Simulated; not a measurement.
A relaxation computed with an electronic-structure code, from input to last step.

```yaml
crystal:
  lattice:
    - [3.2378090779, 0.0, 0.0]
    - [-1.6189045389, 2.8040249141, 0.0]
    - [0.0, 0.0, 6.2122014198]
  atoms:
    - { symbol: V, position: [0.0, 0.0, 0.0] }
    - { symbol: V, position: [0.0, 0.0, 0.5] }
    - { symbol: S, position: [0.3333333333, 0.6666666667, 0.25] }
    - { symbol: S, position: [0.6666666667, 0.3333333333, 0.75] }
basis:
  ecutwfc: 420
kpoints:
  mp_grid: { grid: [12, 12, 8] }
hamiltonian:
  xc: pbe
scf:
  occupations: { method: gaussian, width: 0.1 }
output:
  forces: true
  stress: true
  eigenvalues: true
relax:
  adjacent_minimum: "off"
  f_tol: 0.01
  max_steps: 30
  cell: { stress_tol: 0.1, fix: [volume] }
```

```bash
dft run input.yaml --threads 1 --pin off --max-ram 2560MiB --backend cpu --events-out ev --progress --plain --runs-dir out
```

Computed with DFT PBE, scalar-relativistic, plane waves, PAW.

The volume is held at 1.06 times that of the relaxed cell.

Of 4 frames 3 are shown, positions in Å and forces in eV/Å; the SCF threshold varies from step to step. Steps run on the plane waves of an earlier cell, with a Pulay correction in the pressure. The basis is chosen afresh for the last frame, the zero of the energies, and at times for earlier ones too; energy and pressure step there, also at an unchanged geometry.

```xyz
4
Lattice="3.2378 0.0000 0.0000 -1.6189 2.8040 0.0000 0.0000 0.0000 6.2122" Properties=species:S:1:pos:R:3:forces:R:3 pbc="T T T" step=1 free_energy_over_end_meV_per_atom=0.18 pressure_GPa=-8.34
V     0.0000    0.0000    0.0000    0.0000    0.0000    0.0000
V     0.0000    0.0000    3.1061    0.0000    0.0000    0.0000
S     0.0000    1.8694    1.5531    0.0000    0.0000    0.0000
S     1.6189    0.9347    4.6592    0.0000    0.0000    0.0000
4
Lattice="3.2474 0.0000 0.0000 -1.6237 2.8123 0.0000 0.0000 0.0000 6.1756" Properties=species:S:1:pos:R:3:forces:R:3 pbc="T T T" step=2 free_energy_over_end_meV_per_atom=0.05 pressure_GPa=-8.12
V     0.0000    0.0000    0.0000    0.0000    0.0000    0.0000
V     0.0000    0.0000    3.0878    0.0000    0.0000    0.0000
S     0.0000    1.8749    1.5439    0.0000    0.0000    0.0000
S     1.6237    0.9374    4.6317    0.0000    0.0000    0.0000
4
Lattice="3.2441 0.0000 0.0000 -1.6220 2.8094 0.0000 0.0000 0.0000 6.1883" Properties=species:S:1:pos:R:3:forces:R:3 pbc="T T T" step=4 free_energy_over_end_meV_per_atom=0.00 pressure_GPa=-8.20
V     0.0000    0.0000    0.0000    0.0000    0.0000    0.0000
V     0.0000    0.0000    3.0942    0.0000    0.0000    0.0000
S     0.0000    1.8730    1.5471    0.0000    0.0000    0.0000
S     1.6220    0.9365    4.6412    0.0000    0.0000    0.0000
```

It took 66 s on 1 thread of Intel(R) Xeon(R) Processor @ 2.50GHz (Skylake/Cascade Lake) (shared host), peak memory 0.44 GiB.